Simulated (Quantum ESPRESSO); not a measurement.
# CuO (Tenorite) (C2/c) in Quantum ESPRESSO: further runs

One crystal, CuO (Tenorite), is run at these levels: PBEsol, LDA, r2SCAN; tasks: band structure.

All numbers are computed with Quantum ESPRESSO 7.5; they aren't measurements. Logs are shortened: lines on timing, memory, paths and dates and some standing lists are left out, and cuts for length are marked.

## (1) The crystal as given

Symmetry: C2/c, No. 15, monoclinic system. Conventional cell: a = 4.684 Å, b = 3.423 Å, c = 5.129 Å, α = 90.00°, β = 99.54°, γ = 90.00°. Cu (site symmetry -1) has 4 O at 1.95 to 1.96 Å as nearest neighbours. Around O (site symmetry 2) lie 4 Cu at 1.95 to 1.96 Å.

## (2) Band structure, PBEsol

Input file pw.in:

```
&CONTROL
  calculation = 'scf'
  prefix = 'pwscf'
  outdir = './tmp'
  pseudo_dir = './pseudo'
  tprnfor = .true.
  tstress = .true.
  disk_io = 'low'
/
&SYSTEM
  ibrav = 0
  celldm(1) = 8
  nat = 4
  ntyp = 2
  ecutwfc = 56
  ecutrho = 448
  nbnd = 34
  occupations = 'smearing'
  smearing = 'fd'
  degauss = 0.00367493
/
&ELECTRONS
  conv_thr = 8d-10
  electron_maxstep = 120
  mixing_beta = 0.5
/
ATOMIC_SPECIES
Cu    63.5460 cu_pbesol_v1.2.uspp.F.UPF
O     15.9990 o_pbesol_v1.2.uspp.F.UPF
CELL_PARAMETERS alat
  0.5531818906194  -0.4042360396340   0.0000000000000
  0.5531818906194   0.4042360396340   0.0000000000000
 -0.2007898793840   0.0000000000000   1.1947484912637
ATOMIC_POSITIONS crystal
Cu     0.5000000000    0.0000000000    0.5000000000
Cu     0.0000000000    0.5000000000    0.0000000000
O      0.4184000000    0.5816000000    0.7500000000
O      0.5816000000    0.4184000000    0.2500000000
K_POINTS automatic
10 10 5 0 0 0
```

Input file bands.in:

```
&CONTROL
  calculation = 'bands'
  prefix = 'pwscf'
  outdir = './tmp'
  pseudo_dir = './pseudo'
  disk_io = 'low'
  verbosity = 'high'
/
&SYSTEM
  ibrav = 0
  celldm(1) = 8
  nat = 4
  ntyp = 2
  ecutwfc = 56
  ecutrho = 448
  nbnd = 34
  occupations = 'smearing'
  smearing = 'fd'
  degauss = 0.00367493
/
&ELECTRONS
  conv_thr = 1d-08
  electron_maxstep = 120
  mixing_beta = 0.5
  diago_full_acc = .true.
  startingwfc = 'random'
/
ATOMIC_SPECIES
Cu    63.5460 cu_pbesol_v1.2.uspp.F.UPF
O     15.9990 o_pbesol_v1.2.uspp.F.UPF
CELL_PARAMETERS alat
  0.5531818906194  -0.4042360396340   0.0000000000000
  0.5531818906194   0.4042360396340   0.0000000000000
 -0.2007898793840   0.0000000000000   1.1947484912637
ATOMIC_POSITIONS crystal
Cu     0.5000000000    0.0000000000    0.5000000000
Cu     0.0000000000    0.5000000000    0.0000000000
O      0.4184000000    0.5816000000    0.7500000000
O      0.5816000000    0.4184000000    0.2500000000
K_POINTS crystal
60
 0.0000000000  0.0000000000  0.0000000000 1
-0.0625000000 -0.0625000000  0.0000000000 1
-0.1250000000 -0.1250000000  0.0000000000 1
-0.1875000000 -0.1875000000  0.0000000000 1
-0.2500000000 -0.2500000000  0.0000000000 1
-0.3125000000 -0.3125000000  0.0000000000 1
-0.3750000000 -0.3750000000  0.0000000000 1
-0.4375000000 -0.4375000000  0.0000000000 1
-0.5000000000 -0.5000000000  0.0000000000 1
-0.5123923851 -0.5123923851  0.1637549418 1
-0.5247847702 -0.5247847702  0.3275098836 1
-0.5000000000 -0.5000000000  0.5000000000 1
-0.5667537928 -0.4332462072  0.5000000000 1
-0.6335075857 -0.3664924143  0.5000000000 1
-0.3664924143  0.3664924143  0.5000000000 1
-0.3206808625  0.3206808625  0.5000000000 1
-0.2748693107  0.2748693107  0.5000000000 1
-0.2290577589  0.2290577589  0.5000000000 1
-0.1832462072  0.1832462072  0.5000000000 1
-0.1374346554  0.1374346554  0.5000000000 1
-0.0916231036  0.0916231036  0.5000000000 1
-0.0458115518  0.0458115518  0.5000000000 1
 0.0000000000  0.0000000000  0.5000000000 1
-0.0594019037 -0.0594019037  0.5215612645 1
-0.1188038075 -0.1188038075  0.5431225291 1
-0.1782057112 -0.1782057112  0.5646837936 1
-0.2376076149 -0.2376076149  0.5862450582 1
-0.2970095186 -0.2970095186  0.6078063227 1
-0.3564114224 -0.3564114224  0.6293675873 1
-0.4158133261 -0.4158133261  0.6509288518 1
-0.4752152298 -0.4752152298  0.6724901164 1
-0.5000000000 -0.5000000000  0.0000000000 1
-0.5563658165 -0.4436341835  0.0000000000 1
-0.6127316330 -0.3872683670  0.0000000000 1
-0.3872683670  0.3872683670  0.0000000000 1
-0.3442385485  0.3442385485  0.0000000000 1
-0.3012087299  0.3012087299  0.0000000000 1
-0.2581789113  0.2581789113  0.0000000000 1
-0.2151490928  0.2151490928  0.0000000000 1
-0.1721192742  0.1721192742  0.0000000000 1
-0.1290894557  0.1290894557  0.0000000000 1
-0.0860596371  0.0860596371  0.0000000000 1
-0.0430298186  0.0430298186  0.0000000000 1
 0.0000000000  0.0000000000  0.0000000000 1
-0.0714285714  0.0000000000  0.0000000000 1
-0.1428571429  0.0000000000  0.0000000000 1
-0.2142857143  0.0000000000  0.0000000000 1
-0.2857142857  0.0000000000  0.0000000000 1
-0.3571428571  0.0000000000  0.0000000000 1
-0.4285714286  0.0000000000  0.0000000000 1
-0.5000000000  0.0000000000  0.0000000000 1
-0.5000000000  0.0000000000  0.5000000000 1
-0.4375000000  0.0000000000  0.4375000000 1
-0.3750000000  0.0000000000  0.3750000000 1
-0.3125000000  0.0000000000  0.3125000000 1
-0.2500000000  0.0000000000  0.2500000000 1
-0.1875000000  0.0000000000  0.1875000000 1
-0.1250000000  0.0000000000  0.1250000000 1
-0.0625000000  0.0000000000  0.0625000000 1
 0.0000000000  0.0000000000  0.0000000000 1
```

Potentials or basis: GBRV 1.5 PBEsol.

Started as:

```bash
> OMP_NUM_THREADS=1 mpirun -n 2 pw.x -nk 2 -in pw.in > pw.out
> OMP_NUM_THREADS=1 mpirun -n 2 pw.x -nk 2 -in bands.in > bands.out
```

pw.out:

```text
This program is part of the open-source Quantum ESPRESSO suite
     for quantum simulation of materials; please cite
[... 13 lines left out ...]
     --------------------
     sticks:   dense  smooth     PW     G-vecs:    dense   smooth      PW
     Sum        1021     515    163                43821    15447    2735

     Using Slab Decomposition

     bravais-lattice index     =            0
     lattice parameter (alat)  =       8.0000  a.u.
     unit-cell volume          =     273.5769 (a.u.)^3
     number of atoms/cell      =            4
     number of atomic types    =            2
     number of electrons       =        50.00
     number of Kohn-Sham states=           34
     kinetic-energy cutoff     =      56.0000  Ry
     charge density cutoff     =     448.0000  Ry
     scf convergence threshold =      8.0E-10
     mixing beta               =       0.5000
     number of iterations used =            8  plain     mixing
     Exchange-correlation= SLA  PW   PSX  PSC
                           (   1   4  10   8   0   0   0)

     celldm(1)=   8.000000  celldm(2)=   0.000000  celldm(3)=   0.000000
     celldm(4)=   0.000000  celldm(5)=   0.000000  celldm(6)=   0.000000

     crystal axes: (cart. coord. in units of alat)
               a(1) = (   0.553182  -0.404236   0.000000 )
               a(2) = (   0.553182   0.404236   0.000000 )
               a(3) = (  -0.200790   0.000000   1.194748 )

     reciprocal axes: (cart. coord. in units 2 pi/alat)
               b(1) = (  0.903862 -1.236901  0.151903 )
               b(2) = (  0.903862  1.236901  0.151903 )
               b(3) = ( -0.000000  0.000000  0.836996 )

     PseudoPot. # 1 for Cu read from file:
     cu_pbesol_v1.2.uspp.F.UPF
     Pseudo is Ultrasoft + core correction, Zval = 19.0
     Generated by new atomic code, or converted to UPF format
     Using radial grid of  867 points,  6 beta functions with:
                l(1) =   0
                l(2) =   0
                l(3) =   1
                l(4) =   1
                l(5) =   2
                l(6) =   2
     Q(r) pseudized with  8 coefficients,  rinner =    1.150   1.150   1.150
                                                       1.150   1.150

     PseudoPot. # 2 for O  read from file:
     o_pbesol_v1.2.uspp.F.UPF
     Pseudo is Ultrasoft + core correction, Zval =  6.0
     Generated by new atomic code, or converted to UPF format
     Using radial grid of  737 points,  5 beta functions with:
                l(1) =   0
                l(2) =   0
                l(3) =   1
                l(4) =   1
                l(5) =   2
     Q(r) pseudized with  8 coefficients,  rinner =    0.900   0.900   0.900
                                                       0.900   0.900

     atomic species   valence    mass     pseudopotential
     Cu               19.00    63.54600     Cu( 1.00)
     O                 6.00    15.99900     O ( 1.00)

      4 Sym. Ops., with inversion, found ( 2 have fractional translation)

   Cartesian axes

     site n.     atom                  positions (alat units)
         1        Cu     tau(   1) = (   0.1761960  -0.2021180   0.5973742  )
         2        Cu     tau(   2) = (   0.2765909   0.2021180   0.0000000  )
         3        O      tau(   3) = (   0.4025895   0.0659713   0.8960614  )
         4        O      tau(   4) = (   0.5029844  -0.0659713   0.2986871  )

     number of k points=   141  Fermi-Dirac smearing, width (Ry)=  0.0037

     Number of k-points >= 100: set verbosity='high' to print them.

     Dense  grid:    43821 G-vectors     FFT dimensions: (  40,  40,  72)

     Smooth grid:    15447 G-vectors     FFT dimensions: (  27,  27,  48)

     Check: negative core charge=   -0.000002

     Initial potential from superposition of free atoms

     starting charge      48.0000, renormalised to      50.0000
     Starting wfcs are   34 randomized atomic wfcs

     Self-consistent Calculation

     iteration #  1     ecut=    56.00 Ry     beta= 0.50
     Davidson diagonalization with overlap
     ethr =  1.00E-02,  avg # of iterations =  4.3

     total energy              =    -868.81713688 Ry
     estimated scf accuracy    <       4.77520053 Ry

     iteration #  2     ecut=    56.00 Ry     beta= 0.50
     Davidson diagonalization with overlap
     ethr =  9.55E-03,  avg # of iterations =  3.0

     total energy              =    -870.42508546 Ry
     estimated scf accuracy    <       8.79333415 Ry

     iteration #  3     ecut=    56.00 Ry     beta= 0.50
     Davidson diagonalization with overlap
     ethr =  9.55E-03,  avg # of iterations =  2.0

     total energy              =    -871.32438991 Ry
     estimated scf accuracy    <       0.28169754 Ry

     iteration #  4     ecut=    56.00 Ry     beta= 0.50
     Davidson diagonalization with overlap
     ethr =  5.63E-04,  avg # of iterations =  2.1

     total energy              =    -871.35215385 Ry
     estimated scf accuracy    <       0.02563957 Ry

     iteration #  5     ecut=    56.00 Ry     beta= 0.50
     Davidson diagonalization with overlap
     ethr =  5.13E-05,  avg # of iterations =  3.3

     total energy              =    -871.35770141 Ry
     estimated scf accuracy    <       0.00403691 Ry

     iteration #  6     ecut=    56.00 Ry     beta= 0.50
     Davidson diagonalization with overlap
     ethr =  8.07E-06,  avg # of iterations =  3.0

     total energy              =    -871.35818939 Ry
     estimated scf accuracy    <       0.00020841 Ry

     iteration #  7     ecut=    56.00 Ry     beta= 0.50
     Davidson diagonalization with overlap
     ethr =  4.17E-07,  avg # of iterations =  2.6

     total energy              =    -871.35814861 Ry
     estimated scf accuracy    <       0.00015665 Ry

     iteration #  8     ecut=    56.00 Ry     beta= 0.50
     Davidson diagonalization with overlap
     ethr =  3.13E-07,  avg # of iterations =  2.0

     total energy              =    -871.35818695 Ry
     estimated scf accuracy    <       0.00002485 Ry

     iteration #  9     ecut=    56.00 Ry     beta= 0.50
     Davidson diagonalization with overlap
     ethr =  4.97E-08,  avg # of iterations =  1.1

     total energy              =    -871.35818881 Ry
     estimated scf accuracy    <       0.00000160 Ry

     iteration # 10     ecut=    56.00 Ry     beta= 0.50
     Davidson diagonalization with overlap
     ethr =  3.20E-09,  avg # of iterations =  2.0

     total energy              =    -871.35818894 Ry
     estimated scf accuracy    <       0.00000012 Ry

     iteration # 11     ecut=    56.00 Ry     beta= 0.50
     Davidson diagonalization with overlap
     ethr =  2.47E-10,  avg # of iterations =  2.0

     total energy              =    -871.35818897 Ry
     estimated scf accuracy    <          5.5E-09 Ry

     iteration # 12     ecut=    56.00 Ry     beta= 0.50
     Davidson diagonalization with overlap
     ethr =  1.09E-11,  avg # of iterations =  2.0

     End of self-consistent calculation

     Number of k-points >= 100: set verbosity='high' to print the bands.

     the Fermi energy is    11.7188 ev

!    total energy              =    -871.35818897 Ry
     estimated scf accuracy    <          4.0E-10 Ry
     smearing contrib. (-TS)   =      -0.00140578 Ry
     internal energy E=F+TS    =    -871.35678319 Ry

     The total energy is F=E-TS. E is the sum of the following terms:
     one-electron contribution =    -619.82150221 Ry
     hartree contribution      =     336.64989912 Ry
     xc contribution           =     -91.01624710 Ry
     ewald contribution        =    -497.16893300 Ry

     convergence has been achieved in  12 iterations

     Forces acting on atoms (cartesian axes, Ry/au):

     atom    1 type  1   force =    -0.00000000   -0.00000000   -0.00000000
     atom    2 type  1   force =     0.00000000    0.00000000    0.00000000
     atom    3 type  2   force =     0.00000000   -0.01314719    0.00000000
     atom    4 type  2   force =    -0.00000000    0.01314719    0.00000000

     Total force =     0.018593     Total SCF correction =     0.000004

     Computing stress (Cartesian axis) and pressure

          total   stress  (Ry/bohr**3)                   (kbar)     P=      -22.21
  -0.00018365  -0.00000000  -0.00004904          -27.02       -0.00       -7.21
  -0.00000000  -0.00000237  -0.00000000           -0.00       -0.35       -0.00
  -0.00004904   0.00000000  -0.00026701           -7.21        0.00      -39.28

=------------------------------------------------------------------------------=
   JOB DONE.
=------------------------------------------------------------------------------=
```

It took 1.9 min on 2 MPI ranks of Arm Neoverse V2, shared host; peak memory 0.44 GiB.

What came out:

- Free energy: -11855.4321 eV
- Pressure: -2.2 GPa
- Largest force: 0.338 eV/Å
- Band gap on the k mesh: none (metal or under the smearing width)

Forces in eV/Å, atoms in the order of the input:
```
Cu   0.000  0.000  0.000
Cu   0.000  0.000  0.000
O    0.000 -0.338  0.000
O    0.000  0.338  0.000
```

Levels at the corners of the path, in eV from the Fermi level:
| point | band 21 | band 22 | band 23 | band 24 | band 25 | band 26 | band 27 | band 28 | band 29 | band 30 |
| --- | --- | --- | --- | --- | --- | --- | --- | --- | --- | --- |
| Γ | -2.43 | -2.26 | -2.20 | -1.70 | 0.21 | 0.95 | 1.60 | 5.82 | 8.04 | 13.15 |
| Y | -2.18 | -2.17 | -1.65 | -1.25 | -0.68 | 1.08 | 3.13 | 6.92 | 8.32 | 9.89 |
| F | -1.95 | -1.88 | -1.36 | -1.35 | -0.67 | 0.19 | 4.04 | 5.97 | 8.53 | 9.38 |
| L | -1.70 | -1.70 | -1.34 | -1.34 | -0.41 | -0.41 | 5.02 | 5.02 | 8.86 | 8.86 |
| I | -1.85 | -1.85 | -1.53 | -1.53 | -0.29 | -0.29 | 5.67 | 5.67 | 8.95 | 8.95 |
| I1 | -1.85 | -1.85 | -1.53 | -1.53 | -0.29 | -0.29 | 5.67 | 5.67 | 8.95 | 8.95 |
| Z | -2.27 | -2.27 | -1.56 | -1.56 | 0.24 | 0.24 | 3.81 | 3.81 | 11.49 | 11.49 |
| F1 | -1.95 | -1.88 | -1.36 | -1.35 | -0.67 | 0.19 | 4.04 | 5.97 | 8.53 | 9.38 |
| Y | -2.18 | -2.17 | -1.65 | -1.25 | -0.68 | 1.08 | 3.13 | 6.92 | 8.32 | 9.89 |
| X1 | -2.12 | -2.05 | -1.42 | -1.34 | -1.33 | 0.90 | 4.69 | 7.01 | 7.52 | 9.73 |
| X | -2.12 | -2.05 | -1.42 | -1.34 | -1.33 | 0.90 | 4.69 | 7.01 | 7.52 | 9.73 |
| Γ | -2.43 | -2.26 | -2.20 | -1.70 | 0.21 | 0.95 | 1.60 | 5.82 | 8.04 | 13.15 |
| N | -2.09 | -1.64 | -1.56 | -1.44 | 0.00 | 0.26 | 4.67 | 6.12 | 6.83 | 10.93 |
| M | -2.24 | -2.18 | -1.75 | -1.64 | -0.09 | 0.75 | 4.93 | 6.41 | 7.84 | 8.43 |
| Γ | -2.43 | -2.26 | -2.20 | -1.70 | 0.21 | 0.95 | 1.60 | 5.82 | 8.04 | 13.15 |

Caveat: the run has no spin polarisation; semilocal functionals often make such compounds metallic where correlation or magnetic order opens a gap, which also shifts bond lengths.

(Part 1 of 2 ends here.)
